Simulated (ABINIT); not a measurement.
# TaN (Fm-3m) in ABINIT: reference runs

How does TaN come out in PBE? The cell is run as given and disturbed.

All numbers are computed with ABINIT 10.8.3 (patched build); they aren't measurements. Logs are shortened: lines on timing, memory, paths and dates and some standing lists are left out, and cuts for length are marked. The log counts tension as positive stress, the text compression.

## (1) Starting point

It takes space group Fm-3m (No. 225, cubic). Conventional cell: a = 4.358 Å, b = 4.358 Å, c = 4.358 Å, α = 90.00°, β = 90.00°, γ = 90.00°. Around Ta (site symmetry m-3m) lie 6 N at 2.18 Å. N (site symmetry m-3m) is surrounded by 6 Ta at 2.18 Å.

## (2) Single point, PBE

Contents of run.abi:

```
pp_dirpath "./"
pseudos "Ta.GGA_PBE-JTH.xml, N.GGA_PBE-JTH.xml"

structure "poscar:POSCAR"
natom 2

ecut 26.0
pawecutdg 48.0
pawxcdev 0

kptopt 1
ngkpt 10 10 10
nshiftk 1
shiftk 0.0 0.0 0.0

ixc 11

nband 13
occopt 3
tsmear 0.05 eV

nstep 100
tolvrs 1.0e-9

iomode 3
prtwf 0
prtden 0
prteig 0
prtebands 0
enunit 2
```

Contents of POSCAR:

```
TaN
1.0
    0.0000000000      2.1790013100      2.1790013100
    2.1790013100      0.0000000000      2.1790013100
    2.1790013100      2.1790013100      0.0000000000
Ta N
1 1
Direct
    0.5000000000      0.5000000000      0.5000000000  Ta
    0.0000000000      0.0000000000      0.0000000000  N
```

Potentials or basis: JTH PAW PBE v2.0.

Started as:

```
> abinit run.abi > log 2>&1
```

run.abo:

```text
.Version 10.8.3 of ABINIT
 Symmetries : space group Fm -3 m (#225); Bravais cF (face-center cubic)
================================================================================
 Values of the parameters that define the memory need of the present run
     intxc =       0    ionmov =       0      iscf =      17    lmnmax =      18
     lnmax =       6     mgfft =      30  mpssoang =       3    mqgrid =    3001
     natom =       2  nloc_mem =       2    nspden =       1   nspinor =       1
    nsppol =       1      nsym =      48    n1xccc =       1    ntypat =       2
    occopt =       3   xclevel =       2
       mpw =         903          nfft =       27000          nkpt =          47
 PAW method is used; the additional fine FFT grid is defined by:
   mgfftf=        40    nfftf =     64000
================================================================================
================================================================================

--------------------------------------------------------------------------------
------------- Echo of variables that govern the present computation ------------
--------------------------------------------------------------------------------
 -outvars: echo values of preprocessed input variables --------
            acell      1.0000000000E+00  1.0000000000E+00  1.0000000000E+00 Bohr
              amu      1.80947900E+02  1.40067400E+01
             ecut      2.60000000E+01 Hartree
           enunit           2
              ixc          11
         kptrlatt       10    0    0      0   10    0      0    0   10
          kptrlen      5.82332939E+01
            natom           2
            nband          13
            ngfft          30      30      30
          ngfftdg          40      40      40
             nkpt          47
            nstep         100
             nsym          48
           ntypat           2
           occopt           3
        pawecutdg      4.80000000E+01 Hartree
         pawxcdev           0
           prtden           0
        prtebands           0
           prteig           0
            prtwf           0
            rprim      0.0000000000E+00  4.1177157039E+00  4.1177157039E+00
                       4.1177157039E+00  0.0000000000E+00  4.1177157039E+00
                       4.1177157039E+00  4.1177157039E+00  0.0000000000E+00
          spgroup         225
           tolvrs      1.00000000E-09
           tsmear      1.83746611E-03 Hartree
            typat      1  2
           useylm           1
           xangst      2.1790013100E+00  2.1790013100E+00  2.1790013100E+00
                       0.0000000000E+00  0.0000000000E+00  0.0000000000E+00
            xcart      4.1177157039E+00  4.1177157039E+00  4.1177157039E+00
                       0.0000000000E+00  0.0000000000E+00  0.0000000000E+00
             xred      5.0000000000E-01  5.0000000000E-01  5.0000000000E-01
                       0.0000000000E+00  0.0000000000E+00  0.0000000000E+00
            znucl       73.00000    7.00000

================================================================================

 chkinp: Checking input parameters for consistency.

================================================================================
== DATASET  1 ==================================================================

--- !DatasetInfo
iteration_state: {dtset: 1, }
dimensions: {natom: 2, nkpt: 47, mband: 13, nsppol: 1, nspinor: 1, nspden: 1, mpw: 903, }
cutoff_energies: {ecut:  26.0, pawecutdg:  48.0, }
electrons: {nelect:   1.80000000E+01, charge:   0.00000000E+00, occopt:   3.00000000E+00, tsmear:   1.83746611E-03, }
meta: {optdriver: 0, ionmov: 0, optcell: 0, iscf: 17, paral_kgb: 0, }
...

 Exchange-correlation functional for the present dataset will be:
  GGA: Perdew-Burke-Ernzerhof functional - ixc=11
  J.P.Perdew, K.Burke, M.Ernzerhof, PRL 77, 3865 (1996)

 Real(R)+Recip(G) space primitive vectors, cartesian coordinates (Bohr,Bohr^-1):
 R(1)=  0.0000000  4.1177157  4.1177157  G(1)= -0.1214265  0.1214265  0.1214265
 R(2)=  4.1177157  0.0000000  4.1177157  G(2)=  0.1214265 -0.1214265  0.1214265
 R(3)=  4.1177157  4.1177157  0.0000000  G(3)=  0.1214265  0.1214265 -0.1214265
 Unit cell volume ucvol=  1.3963654E+02 bohr^3
 Angles (23,13,12)=  6.00000000E+01  6.00000000E+01  6.00000000E+01 degrees

 Coarse grid specifications (used for wave-functions):

 getcut: wavevector=  0.0000  0.0000  0.0000  ngfft=  30  30  30
         ecut(hartree)=     26.000   => boxcut(ratio)=   2.24688

 getcut : COMMENT -
  Note that boxcut > 2.2 ; recall that boxcut=Gcut(box)/Gcut(sphere) = 2
  is sufficient for exact treatment of convolution.
  Such a large boxcut is a waste : you could raise ecut
  e.g. ecut=   32.815089 Hartrees makes boxcut=2

 Fine grid specifications (used for densities):

 getcut: wavevector=  0.0000  0.0000  0.0000  ngfft=  40  40  40
         ecut(hartree)=     48.000   => boxcut(ratio)=   2.20243

 getcut : COMMENT -
  Note that boxcut > 2.2 ; recall that boxcut=Gcut(box)/Gcut(sphere) = 2
  is sufficient for exact treatment of convolution.
  Such a large boxcut is a waste : you could raise ecut
  e.g. ecut=   58.208583 Hartrees makes boxcut=2

--- Pseudopotential description ------------------------------------------------
- pspini: atom type   1  psp file is ./Ta.GGA_PBE-JTH.xml
 Pseudopotential format is: paw10
 basis_size (lnmax)=  6 (lmn_size= 18), orbitals=   0   0   1   1   2   2
 Spheres core radius: rc_sph= 2.41973345
 Shapefunction is SIN type: shapef(r)=[sin(pi*r/rshp)/(pi*r/rshp)]**2
 Radius for shape functions =  2.11065461
 Compensation charge density is not taken into account in XC energy/potential

- pspini: atom type   2  psp file is ./N.GGA_PBE-JTH.xml
 Pseudopotential format is: paw10
 basis_size (lnmax)=  4 (lmn_size=  8), orbitals=   0   0   1   1
 Spheres core radius: rc_sph= 1.20497474
 Shapefunction is SIN type: shapef(r)=[sin(pi*r/rshp)/(pi*r/rshp)]**2
 Radius for shape functions =  1.00243812
 Compensation charge density is not taken into account in XC energy/potential

   1.44004365E+03                                ecore*ucvol(ha*bohr**3)
--------------------------------------------------------------------------------

================================================================================

--- !BeginCycle
iteration_state: {dtset: 1, }
solver: {iscf: 17, nstep: 100, nline: 4, wfoptalg: 10, }
tolerances: {tolvrs: 1.00E-09, }
...

     iter   Etot(hartree)      deltaE(h)  residm     nres2
 ETOT  1  -65.037880780972    -6.504E+01 1.907E+01 2.750E+01
 ETOT  2  -69.366949271995    -4.329E+00 2.373E-01 1.649E+02
 ETOT  3  -69.164293799796     2.027E-01 1.739E-01 6.441E+01
 ETOT  4  -69.057308533047     1.070E-01 3.443E-02 1.656E+00
 ETOT  5  -69.131913220503    -7.460E-02 1.457E-02 4.165E+01
 ETOT  6  -69.115070491416     1.684E-02 5.598E-03 3.371E+01
 ETOT  7  -69.058152365997     5.692E-02 2.449E-02 2.823E+00
 ETOT  8  -69.065551288946    -7.399E-03 2.840E-03 2.148E+00
 ETOT  9  -69.063532573349     2.019E-03 4.601E-03 8.141E-01
 ETOT 10  -69.062209991639     1.323E-03 3.069E-03 2.688E-01
 ETOT 11  -69.062073249005     1.367E-04 7.673E-04 2.029E-02
 ETOT 12  -69.062079173496    -5.924E-06 1.794E-03 8.165E-03
 ETOT 13  -69.062074195266     4.978E-06 1.260E-04 7.782E-03
 ETOT 14  -69.062075431550    -1.236E-06 1.686E-04 7.317E-03
 ETOT 15  -69.062072158470     3.273E-06 8.728E-05 3.552E-03
 ETOT 16  -69.062068732069     3.426E-06 9.352E-05 1.638E-04
 ETOT 17  -69.062068991733    -2.597E-07 8.778E-05 5.170E-05
 ETOT 18  -69.062068965312     2.642E-08 1.037E-04 1.891E-05
 ETOT 19  -69.062068955218     1.009E-08 8.444E-05 6.112E-06
 ETOT 20  -69.062068947165     8.052E-09 9.405E-05 2.376E-07
 ETOT 21  -69.062068947545    -3.798E-10 7.215E-05 1.738E-07
 ETOT 22  -69.062068947376     1.692E-10 8.133E-05 6.034E-09
 ETOT 23  -69.062068947376    -4.263E-14 5.990E-05 8.754E-11

 At SCF step   23       nres2   =  8.75E-11 < tolvrs=  1.00E-09 =>converged.

 Cartesian components of stress tensor (hartree/bohr^3)
  sigma(1 1)= -4.85036849E-04  sigma(3 2)=  0.00000000E+00
  sigma(2 2)= -4.85036849E-04  sigma(3 1)=  0.00000000E+00
  sigma(3 3)= -4.85036849E-04  sigma(2 1)=  0.00000000E+00

--- !ResultsGS
iteration_state: {dtset: 1, }
comment   : Summary of ground state results
lattice_vectors:
- [  0.0000000,   4.1177157,   4.1177157, ]
- [  4.1177157,   0.0000000,   4.1177157, ]
- [  4.1177157,   4.1177157,   0.0000000, ]
lattice_lengths: [   5.82333,    5.82333,    5.82333, ]
lattice_angles: [ 60.000,  60.000,  60.000, ] # degrees, (23, 13, 12)
lattice_volume:   1.3963654E+02
convergence: {deltae: -4.263E-14, res2:  8.754E-11, residm:  5.990E-05, diffor: null, }
etotal    :  -6.90620689E+01
entropy   :   0.00000000E+00
fermie    :   2.38856717E-01
cartesian_stress_tensor: # hartree/bohr^3
- [ -4.85036849E-04,   0.00000000E+00,   0.00000000E+00, ]
- [  0.00000000E+00,  -4.85036849E-04,   0.00000000E+00, ]
- [  0.00000000E+00,   0.00000000E+00,  -4.85036849E-04, ]
pressure_GPa:   1.4270E+01
xred      :
- [  5.0000E-01,   5.0000E-01,   5.0000E-01, Ta]
- [  0.0000E+00,   0.0000E+00,   0.0000E+00,  N]
cartesian_forces: # hartree/bohr
- [ -0.00000000E+00,  -0.00000000E+00,  -0.00000000E+00, ]
- [ -0.00000000E+00,  -0.00000000E+00,  -0.00000000E+00, ]
force_length_stats: {min:   0.00000000E+00, max:   0.00000000E+00, mean:   0.00000000E+00, }
...

 Integrated electronic density in atomic spheres:
 ------------------------------------------------
 Atom  Sphere_radius  Integrated_density
    1        2.41973         10.79728840
    2        1.20497          2.60236094

================================================================================

 ----iterations are completed or convergence reached----

 Mean square residual over all n,k,spin=   10.668E-08; max=  59.898E-06
 reduced coordinates (array xred) for    2 atoms
       0.500000000000      0.500000000000      0.500000000000
       0.000000000000      0.000000000000      0.000000000000
 rms dE/dt=  0.0000E+00; max dE/dt=  0.0000E+00; dE/dt below (all hartree)
    1       0.000000000000      0.000000000000      0.000000000000
    2       0.000000000000      0.000000000000      0.000000000000

 cartesian coordinates (angstrom) at end:
    1      2.17900131000000     2.17900131000000     2.17900131000000
    2      0.00000000000000     0.00000000000000     0.00000000000000

 cartesian forces (hartree/bohr) at end:
    1     -0.00000000000000    -0.00000000000000    -0.00000000000000
    2     -0.00000000000000    -0.00000000000000    -0.00000000000000
 frms,max,avg= 0.0000000E+00 0.0000000E+00   0.000E+00  0.000E+00  0.000E+00 h/b

 cartesian forces (eV/Angstrom) at end:
    1     -0.00000000000000    -0.00000000000000    -0.00000000000000
    2     -0.00000000000000    -0.00000000000000    -0.00000000000000
 frms,max,avg= 0.0000000E+00 0.0000000E+00   0.000E+00  0.000E+00  0.000E+00 e/A
 length scales=  1.000000000000  1.000000000000  1.000000000000 bohr
              =  0.529177210544  0.529177210544  0.529177210544 angstroms
 Fermi (or HOMO) energy (hartree) =   0.23886   Average Vxc (hartree)=  -0.49796
 Eigenvalues (hartree) for nkpt=  47  k points:
 kpt#   1, nband= 13, wtk=  0.00100, kpt=  0.0000  0.0000  0.0000 (reduced coord)
  -2.31757   -1.07546   -1.07546   -1.07546   -0.46277    0.09454    0.09454    0.09454
   0.15758    0.15758    0.15758    0.24050    0.24050
      occupation numbers for kpt#   1
   2.00000    2.00000    2.00000    2.00000    2.00000    2.00000    2.00000    2.00000
   2.00000    2.00000    2.00000    0.58095    0.58095
 prteigrs : prtvol=0 or 1, do not print more k-points.

 Fermi (or HOMO) energy (eV) =   6.49962   Average Vxc (eV)= -13.55015
 Eigenvalues (   eV  ) for nkpt=  47  k points:
 kpt#   1, nband= 13, wtk=  0.00100, kpt=  0.0000  0.0000  0.0000 (reduced coord)
 -63.06430  -29.26477  -29.26477  -29.26477  -12.59253    2.57260    2.57260    2.57260
   4.28788    4.28788    4.28788    6.54428    6.54428
 prteigrs : prtvol=0 or 1, do not print more k-points.

--- !EnergyTerms
iteration_state     : {dtset: 1, }
comment             : Components of total free energy in Hartree
kinetic             :  1.21478066163099E+01
hartree             :  7.83561586615773E+00
xc                  : -1.09576879660561E+01
Ewald energy        : -6.26031877597248E+01
psp_core            :  1.03127997504043E+01
local_psp           : -1.07115203880028E+01
PAW spherical_terms : -1.50856918041947E+01
internal            : -6.90618656851066E+01
'-kT*entropy'       : -2.03531809444133E-04
total_energy        : -6.90620692169160E+01
total_energy_eV     : -1.87927464040818E+03
...

--- !EnergyTermsDC
iteration_state     : {dtset: 1, }
comment             : '"Double-counting" decomposition of free energy'
band_energy         : -1.17634174326808E+01
Ewald energy        : -6.26031877597248E+01
psp_core            :  1.03127997504043E+01
xc_dc               : -1.14648383854662E+01
PAW spherical_terms :  6.45677841190102E+00
internal            : -6.90618654155665E+01
'-kT*entropy'       : -2.03531809444133E-04
total_energy_dc     : -6.90620689473760E+01
total_energy_dc_eV  : -1.87927463307362E+03
...

--- !EnergyTermsWithPAWCore
iteration_state     : {dtset: 1, }
comment             : 'Components of total free energy, including PAW core contributions'
Total energy        : -1.56597385855231E+04
Total energy DC     : -1.56597385852535E+04
Total energy (eV)   : -4.26123195161760E+05
Total energy DC (eV): -4.26123195154425E+05
...

 Cartesian components of stress tensor (hartree/bohr^3)
  sigma(1 1)= -4.85036849E-04  sigma(3 2)=  0.00000000E+00
  sigma(2 2)= -4.85036849E-04  sigma(3 1)=  0.00000000E+00
  sigma(3 3)= -4.85036849E-04  sigma(2 1)=  0.00000000E+00

-Cartesian components of stress tensor (GPa)         [Pressure=  1.4270E+01 GPa]
- sigma(1 1)= -1.42702768E+01  sigma(3 2)=  0.00000000E+00
- sigma(2 2)= -1.42702768E+01  sigma(3 1)=  0.00000000E+00
- sigma(3 3)= -1.42702768E+01  sigma(2 1)=  0.00000000E+00

== END DATASET(S) ==============================================================
================================================================================

 -outvars: echo values of variables after computation  --------
            acell      1.0000000000E+00  1.0000000000E+00  1.0000000000E+00 Bohr
           etotal     -6.9062068947E+01
            fcart     -0.0000000000E+00 -0.0000000000E+00 -0.0000000000E+00
                      -0.0000000000E+00 -0.0000000000E+00 -0.0000000000E+00
            rprim      0.0000000000E+00  4.1177157039E+00  4.1177157039E+00
                       4.1177157039E+00  0.0000000000E+00  4.1177157039E+00
                       4.1177157039E+00  4.1177157039E+00  0.0000000000E+00
           strten     -4.8503684932E-04 -4.8503684932E-04 -4.8503684932E-04
                       0.0000000000E+00  0.0000000000E+00  0.0000000000E+00
           xangst      2.1790013100E+00  2.1790013100E+00  2.1790013100E+00
                       0.0000000000E+00  0.0000000000E+00  0.0000000000E+00
             xred      5.0000000000E-01  5.0000000000E-01  5.0000000000E-01
                       0.0000000000E+00  0.0000000000E+00  0.0000000000E+00
 Calculation completed.
```

Run time: 32 s. Hardware: 1 thread of Arm Neoverse V2, shared host; peak memory 0.12 GiB.

Results:

| Quantity | Value |
| --- | --- |
| Free energy | -1879.2746 eV |
| Pressure | 14.3 GPa |
| Band gap on the k mesh | none (metal or under the smearing width) |
| Valence electrons inside the program's atomic spheres | Ta 10.80; N 2.60 |

The run has no spin-orbit coupling, so splittings on Ta are missing.

## (3) Single point, PBE (atoms moved at random, drawn with an rms of 0.05 Å)

Contents of run.abi:

```
# Pseudopotentials
pp_dirpath "./"
pseudos "Ta.GGA_PBE-JTH.xml, N.GGA_PBE-JTH.xml"

# Structure
acell 3*1.0
rprim
     0.0000000000     4.1177157011     4.1177157011
     4.1177157011     0.0000000000     4.1177157011
     4.1177157011     4.1177157011     0.0000000000
ntypat 2
znucl 73 7
natom 2
typat 1 2
xred
     0.4783750000     0.5120370000     0.5196850000
     0.0138300000     0.0017030000    -0.0007190000
chkprim 0
chksymtnons 0
tolsym 1.0e-6

# Plane-wave basis
ecut 26.0
pawecutdg 48.0
pawxcdev 0

# k points
kptopt 1
ngkpt 10 10 10
nshiftk 1
shiftk 0.0 0.0 0.0

# Exchange and correlation
ixc 11

# Bands and occupations
nband 13
occopt 3
tsmear 0.00183747

# SCF cycle
nstep 100
tolvrs 1.0e-9

# Output
iomode 3
prtwf 0
prtden 0
prteig 0
prtebands 0
enunit 1
```

Potentials or basis: JTH PAW PBE v2.0.

Started as:

```
> abinit run.abi > log 2>&1
```

run.abo:

```text
.Version 10.8.3 of ABINIT
 Symmetries : space group P1 (#  1); Bravais aP (primitive triclinic)
================================================================================
 Values of the parameters that define the memory need of the present run
     intxc =       0    ionmov =       0      iscf =      17    lmnmax =      18
     lnmax =       6     mgfft =      30  mpssoang =       3    mqgrid =    3001
     natom =       2  nloc_mem =       2    nspden =       1   nspinor =       1
    nsppol =       1      nsym =       1    n1xccc =       1    ntypat =       2
    occopt =       3   xclevel =       2
       mpw =         903          nfft =       27000          nkpt =         504
 PAW method is used; the additional fine FFT grid is defined by:
   mgfftf=        40    nfftf =     64000
================================================================================
================================================================================

--------------------------------------------------------------------------------
[... 270 lines left out ...]
- sigma(1 1)= -1.66069781E+01  sigma(3 2)=  1.74951326E-01
- sigma(2 2)= -1.50477824E+01  sigma(3 1)= -3.99631126E-01
- sigma(3 3)= -1.59401133E+01  sigma(2 1)= -2.42289905E-01

== END DATASET(S) ==============================================================
================================================================================

 -outvars: echo values of variables after computation  --------
            acell      1.0000000000E+00  1.0000000000E+00  1.0000000000E+00 Bohr
           etotal     -6.9060590535E+01
            fcart     -1.2722798537E-02  6.2389790992E-03  1.0475248192E-02
                       1.2722798537E-02 -6.2389790992E-03 -1.0475248192E-02
            rprim      0.0000000000E+00  4.1177157011E+00  4.1177157011E+00
                       4.1177157011E+00  0.0000000000E+00  4.1177157011E+00
                       4.1177157011E+00  4.1177157011E+00  0.0000000000E+00
           strten     -5.6445971238E-04 -5.1146372717E-04 -5.4179343759E-04
                       5.9464747025E-06 -1.3583185896E-05 -8.2352664914E-06
           xangst      2.2481235880E+00  2.1747740460E+00  2.1581090440E+00
                       2.1441372876E-03  2.8568886156E-02  3.3846427325E-02
             xred      4.7837500000E-01  5.1203700000E-01  5.1968500000E-01
                       1.3830000000E-02  1.7030000000E-03 -7.1900000000E-04
 Calculation completed.
```

Run time: 5.3 min. Hardware: 1 thread of Arm Neoverse V2, shared host; peak memory 0.31 GiB.

Results:

| Item | Value |
| --- | --- |
| Free energy | -1879.2344 eV |
| Pressure | 15.9 GPa |
| Largest force | 0.906 eV/Å |
| Band gap on the k mesh | none (metal or under the smearing width) |
| Valence electrons inside the program's atomic spheres | Ta 10.81; N 2.60 |

Forces on the atoms (eV/Å):
```
Ta  -0.654  0.321  0.539
N    0.654 -0.321 -0.539
```

Stress tensor (GPa, compression positive):
```
16.61  0.24  0.40
 0.24 15.05 -0.17
 0.40 -0.17 15.94
```

Levels at points of the mesh, in eV from the Fermi level:
| k point | band 7 | band 8 | band 9 | band 10 | band 11 | band 12 |
| --- | --- | --- | --- | --- | --- | --- |
| (0.00, 0.00, 0.00) | -4.13 | -4.09 | -2.17 | -2.04 | -1.86 | 0.16 |
| (0.50, 0.00, 0.00) | -7.81 | -7.81 | 1.98 | 2.00 | 2.06 | 3.95 |
| (0.00, 0.50, 0.00) | -7.77 | -7.73 | 1.91 | 1.95 | 2.08 | 3.78 |
| (0.50, 0.50, 0.00) | -5.96 | -4.75 | -4.40 | 2.25 | 3.69 | 3.69 |
| (0.00, 0.00, 0.50) | -7.79 | -7.75 | 1.92 | 1.95 | 2.10 | 3.82 |
| (0.50, 0.00, 0.50) | -6.04 | -4.76 | -4.31 | 2.26 | 3.69 | 3.70 |
| (0.00, 0.50, 0.50) | -5.90 | -4.74 | -4.47 | 2.24 | 3.69 | 3.69 |
| (0.50, 0.50, 0.50) | -7.77 | -7.73 | 1.91 | 1.95 | 2.08 | 3.77 |
